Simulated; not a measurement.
# InGaAs2: work and stress of cleavage

Method: DFT r2SCAN, scalar-relativistic, plane waves, PAW. Cutoff 500 eV, Γ-centred 8×8×3 k-points, Gaussian smearing of 0.03 eV. No spin polarisation. Energies are free energies at this smearing, counted from the undisturbed cell; pressure is positive in compression.

The starting cell (relaxed at this level; it needn't be the usual structure):

```
In Ga As
1.0
    -4.15328    0.00000    0.00000
     0.00000   -4.15328    0.00000
     0.00000    0.00000   11.84461
In Ga As
2 2 4
Cartesian
  0.0000 0.0000 0.7989
  0.0000 0.0000 6.7212
  -2.0766 -2.0766 9.6824
  -2.0766 -2.0766 3.7601
  -2.0766 0.0000 2.3973
  -2.0766 0.0000 8.3196
  0.0000 -2.0766 11.0452
  0.0000 -2.0766 5.1229
```

The cut lies on the cell's a–b face, a (0 0 1) plane (indices in the standard cell, whose axes needn't be the Cartesian ones shown) of area 17.25 Å², between layers 1.60 Å apart. Vector c is lengthened by d along the normal with the atoms' Cartesian places fixed: one unrelaxed cut a cell. The traction is positive where the two halves pull on each other.

| d (Å) | energy (J/m²) | traction (GPa) |
| --- | --- | --- |
| 0.00 | 0.00 | 0.0 |
| 0.50 | 0.55 | 19.0 |
| 1.00 | 1.58 | 18.7 |
| 2.00 | 2.76 | 5.9 |
| 3.00 | 3.06 | 1.3 |
| 6.00 | 3.16 | 0.0 |

Task: What are the work of separation and the cleavage stress, and do they fit the universal binding curve?

Result: The energy levels off near W ≈ 3.16 J/m² (the traction is down to 0.0 GPa), the energy of the two unrelaxed faces, 1.58 J/m² each on average. The largest sampled traction is 19.0 GPa at d = 0.50 Å, and a parabola through it and its two neighbours peaks at σ_max ≈ 21.3 GPa, d ≈ 0.74 Å. The curve E = W[1 − (1 + d/ℓ)exp(−d/ℓ)] peaks in traction at d = ℓ with σ_max = W/(eℓ); with 1 J/m² per Å = 10 GPa this W and σ_max give ℓ = 0.55 Å. A parabola through that curve at the same three d peaks at 0.67 Å, against 0.74 Å here, a fair fit. The cut parts unlike faces (As and In); in an ionic crystal that makes them polar, and the energy then depends on the thickness of the slab. The opened faces are metallic here, and spin polarisation, left out, could lower W. Real crystals break at far lower stress, because cracks concentrate it, and on the plane of lowest W, which needn't be this one.

The cut is rigid; relaxing the faces lowers these energies and usually the stresses.

The gap closes along the scan, which can put kinks into the curve.

Cost: 6 runs of about 11 core-minutes in all, on Intel Xeon Platinum 8488C (Sapphire Rapids) (shared hosts).